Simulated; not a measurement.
CoSi2: the effect of fixed moment

CoSi2:

```
Co Si
1.0
     0.00000    2.67800    2.67800
     2.67800    0.00000    2.67800
     2.67800    2.67800    0.00000
Co Si
1 2
Direct
  0.00000 0.00000 0.00000
  0.75000 0.75000 0.75000
  0.25000 0.25000 0.25000
```

Alike in all runs:

| Quantity | Value |
| --- | --- |
| Program | unnamed code |
| Task | single point |
| Functional | PBE |
| Potentials or basis | built-in PAW |
| Cutoff | 420 eV (not typed: the program's choice for these potentials) |
| k mesh | 7 × 7 × 7 |
| Occupations | fermi-dirac, width 0.05 eV |

| fixed moment | spin | starting moments | energy over the lowest run (meV/atom) | pressure (GPa) |
| --- | --- | --- | --- | --- |
| 0 | collinear spin, program default start | - | 0.0 | 0.4 |
| 0.5 | collinear spin, ferromagnetic start | [0.5, 0.0, 0.0] μB | 39.1 | 1.2 |
| 1 | collinear spin, ferromagnetic start | [1.0, 0.0, 0.0] μB | ? | ? |
| 1.5 | collinear spin, ferromagnetic start | [1.5, 0.0, 0.0] μB | 338.4 | 10.0 |
| 2 | collinear spin, ferromagnetic start | [2.0, 0.0, 0.0] μB | 540.2 | 14.5 |
| 2.5 | collinear spin, ferromagnetic start | [2.5, 0.0, 0.0] μB | 775.2 | 20.0 |
| 3 | collinear spin, ferromagnetic start | [3.0, 0.0, 0.0] μB | 1047.8 | 25.4 |
| 4 | collinear spin, ferromagnetic start | [4.0, 0.0, 0.0] μB | 1747.5 | 36.0 |

Question: What does the run with fixed moment 1 give?

Answer: Energy over the lowest run 156.2 meV/atom; pressure 4.8 GPa.

Worked out: A parabola through the other rows of the energy over the lowest run, of slope 272 meV/atom per unit of fixed moment there, gives 176.0 meV/atom, against the run's 156.2. A parabola through the other rows of the pressure, of slope 7.66 GPa per unit of fixed moment there, gives 6.2 GPa, against the run's 4.8.

Caveats: the total moment is fixed, so each spin has its own Fermi level; the thresholds are loose for stress; the pressure on the cell as given is tens of GPa (some runs).

Run times: 8 timed runs behind this (PBE single point; inputs of 3 atoms) needed 1.1 to 1.9 s of wall time each (median 1.4 s), on 2 threads of Intel Xeon Platinum 8375C (Ice Lake). Launch command: `dft run input.yaml --threads 2 --pin off --max-ram 5632MiB --backend cpu --events-out ev --progress --plain --runs-dir out`. The hosts were shared with other jobs. The program was a development build.
